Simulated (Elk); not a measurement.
An Elk run on LiPb with settings drawn from a wide range, so not all are converged; totals and levels move with the basis, and no second program has checked them. These are results of Elk 11.2.3 with local patches, DFT, PBE, all-electron APW+lo, Dirac cores, scalar-relativistic bands, not measurements. Elk's input is in atomic units.

Command: `OMP_NUM_THREADS=1 elk` The run took 5.5 min on 1 thread of Arm Neoverse N1, with other jobs on the host, peak memory 0.14 GiB.

```
tasks
  0
  110
  115
  195
  33
  43
  53

xctype
  20

rgkmax
  9

gmaxvr
  14

lmaxapw
  12

lmaxo
  8

lmaxi
  2

nrmtscf
  1.5

nempty
  12

epspot
  1e-06

epsengy
  1e-05

maxscl
  60

swidth
  0.004

stype
  1

lradstp
  4

mixtype
  3

hmaxvr
  6

tforce
  .false.

lorbcnd
  .true.

autolinengy
  .true.

sppath
  './'

avec
  4.83447692212 2.79118655233 3.99916358459
  -4.83447692212 2.79118655233 3.99916358459
  0.00000000000 -5.58237310465 3.99916358459

atoms
  2
  'Li.in'
  1
  0.500000000000 0.500000000000 0.500000000000   0.000 0.000 0.000
  'Pb.in'
  1
  0.000000000000 0.000000000000 0.000000000000   0.000 0.000 0.000

ngridk
  8 8 8

plot3d
  0 0 0
  1 0 0
  0 1 0
  0 0 1
  19 19 19
```

Muffin-tin radii in the species files: Pb 2.38, Li 1.53 bohr.

The geometry is COD entry 1523130, unchecked; take it as a test cell. The listed cell was then made from it by scaling, straining or moving an atom.

No spin–orbit coupling, which matters for the heavy atoms here.

What does the run give?

It converged; total energy -20936.2057 Ha, charge error 0.0085 e; sphere charges Li1 2.03, Pb2 79.31 e; gap none; 16 SCF iterations.
